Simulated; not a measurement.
## Electric field gradients in ZrO₂

The cell is a Materials Project structure (computed, not necessarily an observed phase), taken as it stands.

```xyz
12
Lattice="10.3739 0.0000 0.0000 0.0000 3.4749 0.0000 0.0000 0.0000 3.7929" Properties=species:S:1:pos:R:3 pbc="T T T"
Zr    9.1367    2.6062    2.8445
Zr    3.9498    2.6062    2.8449
Zr    1.2371    0.8687    0.9484
Zr    6.4241    0.8687    0.9480
O     2.2369    2.6062    1.5220
O     7.4238    2.6062    0.3745
O     4.9120    2.6062    0.9859
O    10.0989    2.6062    0.9106
O     5.4619    0.8687    2.8070
O     0.2749    0.8687    2.8824
O     8.1370    0.8687    2.2710
O     2.9501    0.8687    3.4184
```

Sites (sets of like atoms) are named by element and the number of their first atom in this list.

Method: Kohn–Sham DFT, PBE, plane waves and PAW (field gradients read without the response of the frozen cores, which leaves them typically 4 to 6 % off), scalar-relativistic, 420 eV cutoff, Γ-centred 3×7×6 k-points, Fermi–Dirac smearing 0.02 eV.

Conventions: |V_zz| ≥ |V_yy| ≥ |V_xx|, η = (V_xx − V_yy)/V_zz, C_Q = eQV_zz/h. Directions are in the Cartesian axes of the cell vectors above, for the atom listed; none is given where the gradient is under 0.02 or η is above 0.95.

(1) Which values are expected at the nuclei?

## Answers

(1) 

```tsv
site	first atom	first shell	V_zz (10²¹ V/m²)	η	direction of V_zz (x, y, z)
Zr	1	7 O at 2.08–2.30 Å	2.92	0.33	0.96 0.00 0.30
O5	5	3 Zr at 2.08–2.16 Å; also 1 Zr at 3.01 Å	-2.61	0.82	0.73 0.00 -0.69
O7	7	4 Zr at 2.09–2.30 Å	-0.56	0.32	0.99 0.00 -0.13
```

Without spin–orbit coupling (the program notes it for Zr) the gradients can shift by some per cent, and by up to a factor of two, as the program warns.

Time and hardware: the run behind this (12 atoms in its input) needed 12 s (wall time) on one thread of AMD EPYC 9R14 (Zen 4), with a peak memory of 0.54 GiB. Launch command: `dft run input.yaml --threads 1 --pin off --max-ram 3072MiB --backend cpu --events-out ev --progress --plain --runs-dir out`. The host was shared with other jobs. The program was a development build.
